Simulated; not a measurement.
Crystal: NaNiO2.

```xyz
4
Lattice="2.6650 -1.4300 0.0000 2.6650 1.4300 0.0000 -1.9577 0.0000 5.2360" Properties=species:S:1:pos:R:3 pbc="T T T"
Ni    0.0000    0.0000    0.0000
Na    1.6862    0.0000    2.6180
O     3.4469    0.0000    1.0734
O    -0.0746    0.0000    4.1626
```

Base run:

```yaml
Program: an electronic-structure code
Functional: revPBE
Potentials_or_basis: built-in PAW
Cutoff: "420 eV (not typed: the program's choice for these potentials)"
k_mesh: 11 × 11 × 5
Occupations: fermi-dirac, width 0.05 eV
Spin: collinear spin, ferromagnetic start
Starting_moments: "[1.0, 0.0, 0.0, 0.0] μB"
```

Its results: band gap on the k mesh none (metal or under the smearing width); pressure 3.7 GPa; net moment 1.00 μB per cell; site moments Ni +0.74; Na +0.00; O +0.11 μB; largest force 0.853 eV/Å.

Q: The run is repeated on the same cell with these changes: functional from revPBE to RPBE. What comes out?

A: Band gap on the k mesh none (metal or under the smearing width); pressure 5.0 GPa; net moment 1.00 μB per cell; site moments Ni +0.74; Na +0.00; O +0.10 μB; largest force 0.808 eV/Å.

Caveats: a cell with one magnetic atom can't hold antiferromagnetic order, which such compounds often take; semilocal functionals often make such compounds metallic where correlation or magnetic order opens a gap, which also shifts bond lengths; the PAW data sets come from PBE, with cores solved anew for the run's functional, which leaves a small shift of forces and pressure.

Wall time of the runs with 4 atoms in the input: RPBE band structure, 12 s; revPBE band structure, 12 s. They ran on 2 threads of Intel Xeon 6975P-C (Granite Rapids). Launch command: `dft run input.yaml --threads 2 --pin off --max-ram 5632MiB --backend cpu --events-out ev --progress --plain --runs-dir out`. This isn't a like-for-like benchmark. The hosts were shared with other jobs. The program was a development build.
